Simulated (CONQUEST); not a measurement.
Crystal: CdTe.

```
Te Cd
1.0
     4.53255    0.00000    0.00000
     0.00000    4.53255    0.00000
     0.00000    0.00000    6.41000
Te Cd
2 2
Direct
  0.00000 0.50000 0.25000
  0.50000 0.00000 0.75000
  0.00000 0.00000 0.00000
  0.50000 0.50000 0.50000
```

- Program: CONQUEST 1.3
- Task: single point
- Functional: PBE
- Potentials or basis: PseudoDojo NC PBE, DZ, grid cutoff 120 Ha
- k mesh: 6 × 6 × 4
- Occupations: fermi-dirac, width 0.05 eV
- Spin: no spin polarisation

On this cell: pressure 6.6 GPa; largest force zero by symmetry; band gap on the k mesh 0.71 eV.

The same run follows on a disturbed copy (atoms moved at random, drawn with an rms of 0.05 Å):

```
Te Cd
1.0
     4.53255    0.00000    0.00000
     0.00000    4.53255    0.00000
     0.00000    0.00000    6.41000
Te Cd
2 2
Direct
  0.49310 0.00097 0.74204
  0.99310 0.50097 0.24204
  0.49575 0.50158 0.50336
  0.99575 0.00158 0.00336
```

What does the disturbed cell give?

The energy moves by +8.3 meV/atom; pressure 6.8 GPa; largest force 0.457 eV/Å; band gap on the k mesh 0.66 eV.

Forces on the atoms (eV/Å):
```
Te   0.059  0.024  0.452
Te   0.059  0.024  0.452
Cd  -0.036 -0.034 -0.445
Cd  -0.036 -0.034 -0.445
```

The forces don't sum to zero, so they hold noise of the program's grid.

Caveats: the atomic basis is small; spin-orbit coupling is left out, which moves the levels of the heavy elements; the basis of atomic orbitals isn't converged, which shifts pressures, moduli and gaps; the box holds several primitive cells, so bands are folded and the points are those of the box's own zone (some runs).

A k mesh can miss the band edges.

Run times: two timed runs behind this (PBE single point) took 28 s of wall time each, on one thread of Intel Xeon Platinum 8375C (Ice Lake). Launch command: `Conquest`. The hosts were shared with other jobs, which can slow a run.
